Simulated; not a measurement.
Method: PBE, scalar-relativistic; no spin polarisation; PAW, 420 eV, 10×10×10 k-mesh, Gaussian smearing of 0.05 eV; PAW files: the program's generated set soft_2.

The calculation on LiX, where X is one element, gave:

* Space group: Pm-3m (No. 221)
* Conventional cell: a = 3.169 Å, b = 3.169 Å, c = 3.169 Å, α = 90.00°, β = 90.00°, γ = 90.00°
* Volume: 15.92 Å³/atom
* Band gap: zero (metallic)
* Density of states at the Fermi level: 0.27 states/(eV·atom)
* Bader charges: Li 0.84; X -0.84 e
* Formation energy from the elements (0 K, uncorrected): -0.23 eV/atom
* Bulk modulus (Birch–Murnaghan): 41 GPa
* Pressure derivative B0′: 5.1

Sites: Li on 1a, X on 1b.

Q: Which element is X?
A. In
B. Cd
C. Rh
D. Ag

A: D. X is Ag, so the compound is LiAg.

The chain of runs began from a cell as deposited in COD, expanded in volume.

Cost: 5 of the runs behind this (PBE single point; inputs of 2 atoms) took 0.97 to 7.6 s of wall time each (median 1 s), on 2 threads of Arm Neoverse V1. The hosts were shared, and the program was a development build.
